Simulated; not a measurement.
# EuSi3Rh: H interstitial

All numbers are calculated (PBE, collinear spin, no spin-orbit coupling; PAW set soft_2, 420 eV, k-mesh 4×4×2 shifted by half a step), not measured.

The relaxed host crystal (no gap at this level of theory):

```
Eu Rh Si
1.0
    -2.10933    2.10933    4.94954
     2.10933   -2.10933    4.94954
     2.10933    2.10933   -4.94954
Eu Rh Si
1 1 3
Direct
  0.00154 0.00154 0.00000
  0.65452 0.65452 0.00000
  0.41459 0.41459 0.00000
  0.26368 0.76368 0.50000
  0.76368 0.26368 0.50000
```

Supercell of 20 atoms, rows of the matrix [[-1,1,0],[-1,-1,-2],[-1,-1,0]] times the cell vectors; H interstitial at (0.208, 0.208, 0.000) in fractions of the cell above. Atoms are relaxed at the host's cell, from a start shaken by 0.05 Å near the defect.

Task: How does the lattice relax around the defect?

Result: Distances from the added H (Å), by shell of the perfect crystal:

```csv
shell,perfect crystal,"relaxed, charge 0"
1 Si,2.04,1.64
1 Eu,2.05,2.42
4 Si,2.18,2.23
```

```tsv
charge	moment of the cell (μB)	moment on H (μB)	gap of the cell on the mesh (eV)
0	27.28	0.01	0.00
```

Formation energy of the neutral defect: 0.73 eV, taking atoms from and to the elements' standard states (no corrections for gases), so it belongs to those chemical potentials alone.

Caveats: 4f shell without a U, which puts 4f levels too near the Fermi level; open f or d shells may hold a state above the lowest; small supercell, so energies and levels can be off by tenths of an eV; one random start near the defect, so other minima are possible.

Wall time of the runs, where recorded: PBE single point (20 atoms), 14 s; PBE cell relaxation (5 atoms), 72 s; PBE relaxation (21 atoms), 5.5 min. They ran on 8 threads of AMD EPYC 7R43 (Zen 3). Launch command: `dft run input.yaml --threads 8 --pin off --max-ram 14336MiB --backend cpu --events-out ev --progress --plain --runs-dir out`. Each time covers all that its run computed. The machines were shared, and the program was a development build.
